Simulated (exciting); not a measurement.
Runs of exciting sodium on GaP. Symmetry: F-43m, No. 216, cubic system. The conventional cell has a = 5.451 Å, b = 5.451 Å, c = 5.451 Å, α = 90.00°, β = 90.00°, γ = 90.00°. Around Ga (site symmetry -43m) lie 4 P at 2.36 Å. P (site symmetry -43m) is surrounded by 4 Ga at 2.36 Å. 

```tsv
task	level	spin	cell	k mesh	smearing	outputlevel	nempty	maxscl	DOS window about the Fermi level (Ha)	reducebf	rgkmax	other keys	mesh quality	gap on the mesh (eV)
band structure	PBE	off	as given	8 × 8 × 8	fermi-dirac 0.05 eV	high	10	60	-	-	9	-	not flagged	1.65
band structure	PBE	SOC, no magnetisation	as given	6 × 6 × 6	fermi-dirac 0.05 eV	high	20	60	-	-	9	-	not flagged	1.63
density of states	APBE	off	cell strained at random at fixed volume	3 × 3 × 3	fermi-dirac 0.05 eV	low	10	60	[-0.8, 0.6] Ha	-	8	ngridk = 3 × 3 × 3; beta0 = 0.1	coarse	1.59
single point	LDA	SOC, no magnetisation	volume scaled by 1.15	6 × 6 × 6	gaussian 0.05 eV	normal	20	60	-	-	9	-	not flagged	0.47
single point	LDA	off	as given	8 × 8 × 8	gaussian 0.1 eV	normal	10	60	-	-	9	-	not flagged	1.49
density of states	PBE+D2	collinear, ferromagnetic start	as given	5 × 5 × 5	gaussian 0.05 eV	normal	20	90	[-0.8, 0.6] Ha	0.5	8	-	not flagged	(a)
single point	PBE	off	as given	8 × 8 × 8	fermi-dirac 0.05 eV	-	10	60	-	-	9	-	not flagged	1.65
```

Alike in all rows: potentials or basis all-electron LAPW+lo, shipped species files, valence relativity iora*.

Q: Estimate the missing entries.

A: (a) 1.60.

Caveats: some runs use coarse meshes; the tetrahedron DOS on this energy grid can lose part of the weight of narrow d or f bands (some runs); an odd mesh through Γ misses points on the zone boundary, where band edges often lie (some runs); the dispersion energy is computed afterwards and isn't part of the total energy (some runs).

A k mesh can miss the band edges, and rows without SOC leave out spin-orbit coupling on Ga.

Timing: 7 timed runs behind this (inputs of 2 atoms) took 69 s to 3.1 min of wall time each (median 2.3 min), on one thread of Arm Neoverse V1 or Arm Neoverse V2. For example: LDA single point, 2.2 min; PBE single point, 2.3 min; PBE band structure, 2.6 min; LDA single point with spin-orbit coupling, 2.8 min; PBE band structure with spin-orbit coupling, 3.1 min. Launch command of the longest: `OMP_NUM_THREADS=1 exciting_smp`. The times give a sense of scale, and aren't a controlled comparison. The hosts were shared with other jobs, which can slow a run.
